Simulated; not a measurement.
## KIO3 under changes of volume

One of the cells (18.387 Å³/atom); the others are scaled copies at fixed shape and fractional positions:

```
CELL_PARAMETERS angstrom
3.16980 1.83008 2.64140
-3.16980 1.83008 2.64140
0.00000 -3.66017 2.64140
ATOMIC_POSITIONS crystal
I 0.50000 0.50000 0.50000
K 0.00930 0.00930 0.00930
O 0.10720 0.54420 0.54420
O 0.54420 0.54420 0.10720
O 0.54420 0.10720 0.54420
```

```yaml
Program: an electronic-structure code
Functional: PBE
Potentials_or_basis: built-in PAW
Cutoff: "420 eV (not typed: the program's choice for these potentials)"
k_mesh: 6 × 6 × 6
Occupations: fermi-dirac, width 0.05 eV
Spin: no spin polarisation
```

```tsv
volume (Å³/atom)	energy over the lowest point (meV/atom)	pressure (GPa)	gap on the mesh (eV)	largest force (eV/Å)
17.284	?	?	?	?
17.652	57.59	10.3	3.06	4.113
18.020	36.78	7.9	3.04	3.368
18.387	21.04	5.8	3.02	2.678
18.755	9.98	3.9	3.00	2.037
19.123	3.12	2.1	2.98	1.442
19.491	0.00	0.6	2.96	0.890
```

Question: What does the run at 17.284 Å³/atom give?

Answer: Energy over the lowest point 84.24 meV/atom; pressure 13.0 GPa; gap on the mesh 3.07 eV; largest force 4.916 eV/Å.

Worked out: A Birch-Murnaghan fit of order 3 (a polynomial in V^(-2/3)) to the other rows has its minimum at 19.63 Å³/atom, just outside them, with B0 = V·E''(V) = 77 GPa and B' = 4.3 at fixed shape and positions, which overstates the stiffness. It gives 84.14 meV/atom at 17.284 Å³/atom, against the run's 84.24, and -dE/dV = 12.9 GPa, against 13.0. A straight line through the other rows of the gap, of slope -1.01 eV per unit of ln V (its deformation potential), extrapolates to 3.08 eV, against the run's 3.07.

Energies are extrapolated to zero smearing.

Caveats: spin-orbit coupling is left out, which moves the levels of the heavy elements; forces of over 1 eV/Å show positions far from the minimum, so gaps and moduli don't describe the material at rest (some runs).

A mesh can miss the band edges.

Timing: 7 timed runs behind this (PBE single point; inputs of 5 atoms) needed 7 to 11 s of wall time each (median 8.5 s), on 2 threads of Intel Xeon at 2.7 GHz. Launch command: `dft run input.yaml --threads 2 --pin off --max-ram 5120MiB --backend cpu --events-out ev --progress --plain --runs-dir out`. The hosts were shared with other jobs. The program was a development build.
